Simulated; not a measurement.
# Al2O3 (R-3): notebook, part 2 of 2

Earlier steps stand in the parts before.

## (6) Band structure, r2SCAN

input.yaml reads:

```yaml
crystal:
  lattice:
    - [2.3988000139, 1.3849478338, 4.4627087]
    - [-2.3988000139, 1.3849478338, 4.4627087]
    - [0.0, -2.7698956675, 4.4627087]
  atoms:
    - { symbol: Al, position: [0.69319815, 0.69319815, 0.69319815] }
    - { symbol: Al, position: [0.30680185, 0.30680185, 0.30680185] }
    - { symbol: Al, position: [0.5, 0.5, 0.5] }
    - { symbol: Al, position: [0.0, 0.0, 0.0] }
    - { symbol: O, position: [0.10797252, 0.39603771, 0.72036147] }
    - { symbol: O, position: [0.27963853, 0.89202748, 0.60396229] }
    - { symbol: O, position: [0.60396229, 0.27963853, 0.89202748] }
    - { symbol: O, position: [0.39603771, 0.72036147, 0.10797252] }
    - { symbol: O, position: [0.72036147, 0.10797252, 0.39603771] }
    - { symbol: O, position: [0.89202748, 0.60396229, 0.27963853] }
hamiltonian:
  xc: r2scan
  pseudopotentials: { kind: paw }
kpoints:
  mp_grid: { grid: [5, 5, 5] }
  band_path:
    path:
      - [[0.0, 0.0, 0.0], [0.5, 0.0, 0.0], [0.5, 0.2308730922, -0.2308730922]]
      - [[0.7691269078, 0.5, 0.2308730922], [0.5, 0.5, 0.5], [0.0, 0.0, 0.0], [0.3654365461, 0.0, -0.3654365461]]
      - [[0.6345634539, 0.3654365461, 0.0], [0.5, 0.5, 0.0], [0.6345634539, 0.6345634539, 0.2308730922], [0.5, 0.5, 0.5]]
      - [[0.5, 0.0, 0.0], [0.7691269078, 0.3654365461, 0.3654365461]]
    npoints: 10
scf:
  occupations: { method: fermi_dirac, width: 0.05 }
  n_extra_bands: 25
output:
  forces: true
  stress: true
  eigenvalues: true
  fatbands: true
  write_density: true
  write_potential: true
  elf: true
  volumetric_format: npy
```

Potentials or basis: built-in PAW.

The run is started by

```
$ dft run input.yaml --threads 4 --pin off --max-ram 11264MiB --backend cpu --events-out ev --progress --plain --runs-dir out
```

Log:

```text
Warning: RAYON_NUM_THREADS=4 ignored (pool sized by the plan → 4); use --threads N
[... 80 lines left out ...]
  k-point 1: bands = ["-13.4043", "-11.4023", "-11.1428", "-11.1216", "-10.8296", "-10.7749", "0.0349", "0.7767", "1.2410", "1.3955", "1.8547", "2.5852", "2.6227", "3.9405", "4.3185", "4.6269", "4.8163", "5.3102", "5.3610", "5.5750", "5.6442", "6.1556", "6.4746", "6.5342", "14.3282", "17.1080", "17.8553", "18.5817", "18.9752", "19.4062", "19.9700", "20.2273", "20.7163", "21.2400", "21.3818", "22.0594", "22.1822", "22.3229", "22.7612", "23.3555", "23.7625", "24.3591", "24.8029", "25.3293", "25.5827", "26.3142", "27.3537", "27.8146", "28.6758"]
  k-point 2: bands = ["-12.8830", "-12.0513", "-11.2623", "-11.0922", "-10.8242", "-10.7644", "0.2236", "0.4186", "1.5948", "1.7355", "2.1244", "2.7906", "3.5785", "3.7943", "4.0399", "4.2656", "4.8021", "5.0218", "5.3463", "5.4290", "5.6599", "5.7896", "6.3357", "6.3821", "15.9331", "17.0518", "17.3313", "17.5975", "18.9597", "19.3351", "19.4976", "19.9963", "20.3048", "20.5182", "21.2763", "21.6412", "22.2945", "22.8371", "23.0537", "23.2197", "23.6612", "23.8668", "24.8554", "25.2759", "25.9854", "26.4912", "26.9854", "27.6925", "28.7478"]
  k-point 22: bands = ["-13.0351", "-11.8289", "-11.3104", "-11.1913", "-10.7906", "-10.7250", "0.5205", "1.0205", "1.6590", "1.8670", "2.5279", "2.5645", "3.0101", "3.5677", "3.9600", "4.1276", "4.4898", "4.8518", "5.2438", "5.3702", "5.4835", "5.6273", "6.1707", "6.3888", "16.1783", "16.5280", "18.1667", "18.5579", "19.1386", "19.5688", "19.7331", "20.2163", "20.6072", "20.7087", "20.9408", "22.0997", "22.2523", "22.6870", "22.8132", "23.2401", "23.8847", "23.9788", "24.1781", "24.5642", "25.0163", "25.6946", "27.9808", "28.1471", "29.4694"]
```

It took 12 s on 4 threads of Arm Neoverse V2, shared host; peak memory 0.73 GiB.

What came out:

```
Free energy             : -5589.8388 eV
Pressure                : 0.8 GPa
Largest force           : 0.043 eV/Å
Band gap on the k mesh  : 6.94 eV, indirect (least direct gap 6.95 eV)
Band gap along the path : 6.93 eV, indirect (least direct gap 6.95 eV)
```

Forces on the atoms (eV/Å):
```
Al   0.000  0.000  0.017
Al   0.000  0.000 -0.017
Al   0.000  0.000  0.000
Al   0.000  0.000  0.000
O   -0.020 -0.022  0.031
O   -0.029  0.006 -0.031
O    0.010 -0.028 -0.031
O   -0.010  0.028  0.031
O    0.029 -0.006  0.031
O    0.020  0.022 -0.031
```

Stress tensor (GPa, compression positive):
```
0.76 0.00 0.00
0.00 0.76 0.00
0.00 0.00 0.85
```

Levels at the corners of the path, in eV from the valence-band top:
| point | band 22 | band 23 | band 24 | band 25 | band 26 | band 27 |
| --- | --- | --- | --- | --- | --- | --- |
| Γ | -0.05 | -0.03 | -0.03 | 6.93 | 9.99 | 12.00 |
| L | -0.90 | -0.24 | -0.24 | 10.03 | 10.15 | 10.52 |
| B1 | -0.80 | -0.53 | -0.32 | 10.14 | 10.38 | 10.87 |
| B | -0.80 | -0.53 | -0.32 | 10.14 | 10.38 | 10.87 |
| Z | -0.84 | -0.08 | -0.08 | 9.24 | 9.26 | 11.71 |
| Γ | -0.05 | -0.03 | -0.03 | 6.93 | 9.99 | 12.00 |
| X | -0.73 | -0.46 | -0.33 | 9.89 | 10.41 | 10.75 |
| Q | -0.73 | -0.46 | -0.33 | 9.89 | 10.41 | 10.75 |
| F | -0.77 | -0.45 | -0.41 | 10.23 | 10.31 | 11.04 |
| P1 | -0.76 | -0.62 | -0.34 | 10.40 | 10.43 | 10.92 |
| Z | -0.84 | -0.08 | -0.08 | 9.24 | 9.26 | 11.71 |
| L | -0.90 | -0.24 | -0.24 | 10.03 | 10.15 | 10.52 |
| P | -0.76 | -0.62 | -0.34 | 10.40 | 10.43 | 10.92 |

Caveat: the PAW data sets come from PBE, with cores solved anew for the run's functional, which leaves a small shift of forces and pressure. r2SCAN opens gaps a little over a GGA but as a rule still falls short of measured ones.

## (7) Summary

| level | cutoff (eV) | gap on the mesh (eV) | pressure (GPa) | largest force (eV/Å) |
| --- | --- | --- | --- | --- |
| PBEsol | 420 | 5.96 | 2.8 | 0.15 |
| RPBE | 420 | 6.20 | 13.0 | 0.36 |
| revPBE | 420 | 6.17 | 11.8 | 0.33 |
| BLYP | 420 | 6.30 | 11.6 | 0.23 |
| r2SCAN | 500 | 6.94 | 0.8 | 0.04 |

Alike in all rows: task band structure; potentials or basis built-in PAW; no spin polarisation; cell as given; k mesh 5 × 5 × 5; smearing fermi-dirac 0.05 eV.

On the cell as given the gap runs from 5.95 eV (PBEsol) to 6.93 eV (r2SCAN). The pressure there spans 0.8 GPa (r2SCAN) to 13.0 GPa (RPBE); a positive pressure means that this level wants a larger cell, a negative one a smaller.

Caveats: the PAW data sets come from PBE, with cores solved anew for the run's functional, which leaves a small shift of forces and pressure.

Total energies depend on the potentials used, so only differences within one code and one set of settings carry meaning.
